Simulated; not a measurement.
# TlF

Method: r²SCAN, scalar-relativistic; no spin polarisation; PAW, 500 eV, 6×6×4 k-mesh, Gaussian smearing of 0.05 eV; PAW files: the program's generated set soft_2.

```cif
data_structure
_symmetry_space_group_name_H-M 'P4/nmm:1'
_symmetry_Int_Tables_number 129
_cell_length_a 3.6959
_cell_length_b 3.6959
_cell_length_c 6.3079
_cell_angle_alpha 90.000
_cell_angle_beta 90.000
_cell_angle_gamma 90.000
_cell_volume 86.16
loop_
_atom_site_label
_atom_site_type_symbol
_atom_site_symmetry_multiplicity
_atom_site_Wyckoff_symbol
_atom_site_fract_x
_atom_site_fract_y
_atom_site_fract_z
_atom_site_occupancy
Tl1 Tl 2 c 0.50000 0.00000 0.25122 1
F1 F 2 c 0.50000 0.00000 0.86708 1
```

The chain of runs began from a cell as deposited in COD, expanded in volume.

Question: Which orbitals make up the states within about 0.6 eV of each band edge?

Answer: Valence edge: Tl 6s 51 %, F 2p 40 %. Conduction edge: Tl 6p 85 %. Shares are among the projected shells; the gap is 3.30 eV.

Density of states (tetrahedra, averaged over 0.4 eV; states/eV per cell of 4 atoms; energy in eV from the Fermi level; projections on Löwdin-orthogonalised atomic orbitals, summed over sites):

```
    E  total  F 2p  Tl 6p  Tl 6s  F 2s  Tl 5d
-6.85    0.5   0.2    0.1    0.3   0.0    0.0
-6.45    2.7   1.2    0.2    1.3   0.0    0.0
-6.05    3.8   1.8    0.3    1.6   0.0    0.0
-5.65    2.4   1.3    0.2    0.9   0.0    0.0
-5.25    0.7   0.4    0.1    0.2   0.0    0.0
-4.85    1.6   1.3    0.2    0.1   0.0    0.0
-4.45    5.7   4.9    0.6    0.1   0.0    0.1
-4.05    7.5   6.9    0.4    0.1   0.0    0.1
-3.65    5.4   5.2    0.1    0.0   0.0    0.1
-3.25    0.6   0.5    0.0    0.1   0.0    0.0
-2.85    1.1   0.7    0.1    0.3   0.0    0.0
-2.45    2.5   1.2    0.3    1.0   0.0    0.0
-2.05    3.7   1.5    0.3    1.9   0.0    0.0
-1.65    1.8   0.7    0.1    0.9   0.0    0.0
-1.25    0.0   0.0    0.0    0.0   0.0    0.0
-0.85    0.0   0.0    0.0    0.0   0.0    0.0
-0.45    0.0   0.0    0.0    0.0   0.0    0.0
-0.05    0.0   0.0    0.0    0.0   0.0    0.0
 0.35    0.0   0.0    0.0    0.0   0.0    0.0
 0.75    0.0   0.0    0.0    0.0   0.0    0.0
 1.15    0.0   0.0    0.0    0.0   0.0    0.0
 1.55    0.0   0.0    0.0    0.0   0.0    0.0
 1.95    0.3   0.0    0.2    0.0   0.0    0.0
 2.35    0.8   0.1    0.7    0.0   0.0    0.0
 2.75    2.0   0.2    1.6    0.1   0.1    0.0
 3.15    3.2   0.3    2.4    0.3   0.1    0.0
 3.55    1.6   0.1    1.2    0.2   0.0    0.0
 3.95    0.7   0.1    0.5    0.1   0.0    0.0
 4.35    0.7   0.1    0.5    0.1   0.0    0.0
 4.75    1.6   0.1    1.3    0.1   0.0    0.0
 5.15    1.9   0.1    1.6    0.1   0.0    0.0
 5.55    1.7   0.1    1.5    0.1   0.0    0.0
 5.95    2.3   0.1    1.9    0.1   0.0    0.0
```

Semilocal functionals underestimate band gaps, commonly by a third or more. Scalar-relativistic only: spin–orbit splittings of the heavy atoms' levels are missing. The structure is layered, and this functional has no dispersion term, so the layers' spacing is poorly fixed, often too long, and so is what hangs on it.

Run time: the r2SCAN single point behind this (4 atoms in its input) took 9.6 s of wall time on 4 threads of Intel Xeon 6975P-C (Granite Rapids), with a peak memory of 0.66 GiB. Launch command: `dft run input.yaml --threads 4 --pin off --max-ram 7168MiB --backend cpu --events-out ev --progress --plain --runs-dir out`. The host was shared with other jobs. The program was a development build.
